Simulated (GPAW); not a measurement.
The system is TlI.

```
Tl I
1.0
     4.19800    0.00000    0.00000
     0.00000    4.19800    0.00000
     0.00000    0.00000    4.19800
Tl I
1 1
Direct
  0.00000 0.00000 0.00000
  0.50000 0.50000 0.50000
```

Program: GPAW 26.7.0. Alike in all runs: task band structure; cell as given; k mesh 6 × 6 × 6; cutoff (eV) 600; smearing fermi-dirac 0.05 eV.

Q: Order these runs on this cell by their band gap on the k mesh, lowest first.
A. level PBEsol; potentials or basis PAW data sets generated in the run's folder for this functional, pw; spin SOC, no magnetisation; band points 60; spin axis theta (degrees) 90; spin axis phi (degrees) 45; soc after scf second variation
B. level LDA; potentials or basis the program's PAW data sets (release 1.2.1) made for this functional, pw; spin off; band points 100
C. level r2SCAN; potentials or basis GPAW PAW data sets (gpaw-data 1.2.1), pw; spin off; band points 100

A: A (0.44 eV), B (1.44 eV), C (1.93 eV).

Caveats: spin-orbit coupling is left out, which as a rule narrows the gap of such compounds by several tenths of an eV (some runs); spin-orbit coupling was added after a scalar SCF, so levels and gaps hold it while energy, forces, pressure and moments don't (some runs); this program's spin-orbit splittings come out too wide for heavy elements (some runs).

A k mesh can miss the band edges.

Not every run made on this cell is shown here.

Wall-clock times with 2 atoms in the input: PBEsol band structure, 59 s on one thread of Arm Neoverse V1; LDA band structure, 2 min on one thread of Intel Xeon at 2.5 GHz (Skylake/Cascade Lake); r2SCAN band structure, 3.2 min on one thread of Intel Xeon Platinum 8488C (Sapphire Rapids). This isn't a like-for-like benchmark. The hosts were shared with other jobs, which can slow a run.
